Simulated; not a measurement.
# How the vibrations of C change with volume

All numbers below come from DFT PBEsol, scalar-relativistic, plane waves, PAW. Cutoff 420 eV, 18×18×6 k-points (Γ-centred), Fermi-Dirac smearing of 0.15 eV. No spin polarisation. Phonons by linear response, acoustic sum rule imposed.

Relaxed structure:
```
C
1.0
     1.22957   -2.12925    0.00000
     1.22957    2.12925    0.00000
     0.00000    0.00000    7.38686
C
4
Direct
  0.08333 0.91667 0.75000
  0.58333 0.41667 0.25000
  0.91667 0.08333 0.25000
  0.41667 0.58333 0.75000
```

Without a gap, frequencies depend on the k mesh and the smearing, soft modes most. The crystal is built of layers and no dispersion correction was added, so the binding between them is poorly described, and with it their spacing and whatever depends on it.

Cells at 0.98 and 1.02 times the equilibrium volume were relaxed in shape and atoms as far as symmetry leaves them free; γ = −d ln ν / d ln V, modes matched by rank.

(1) Give the optical frequencies at Γ (cm⁻¹) at the three volumes and the mode Grüneisen parameters.

(2) What pressures hold the two strained cells, and what bulk modulus follows?

Answers

(1)
```csv
0.98 V,V,1.02 V,γ,degeneracy
22i,19i,17i,–,1
36,32,28,6.16,1
63,51,40,11.47,1
872,873,874,-0.04,1
874,874,875,-0.03,1
1572,1570,1569,0.03,1
1574,1573,1571,0.05,1
1577,1575,1574,0.05,1
1580,1577,1575,0.08,1
```

i marks imaginary modes: the cell is unstable against these displacements at all three volumes, and γ isn't given for them.

(2) 0.17 GPa at 0.98 V and -0.10 GPa at 1.02 V, so B = −dP/d ln V ≈ 7 GPa.

This form isn't the element's structure at ambient conditions. The bands only touch here, so at this level the crystal is a zero-gap semiconductor or semimetal, not an ordinary metal.

Wall-clock times, where recorded: PBEsol phonon run (3 runs), 49 to 55 s each; PBEsol cell relaxation (4 atoms), 55 s; PBEsol fixed-volume relaxation (2 runs, 4 atoms), 65 to 69 s each. They ran on one thread of various Arm Neoverse and Intel Xeon processors. Launch command: `dft run input.yaml --threads 1 --pin off --max-ram 3072MiB --backend cpu --events-out ev --progress --plain --runs-dir out`. Each time covers all that its run computed. The hosts were shared, so the times are rough. The program was a development build.
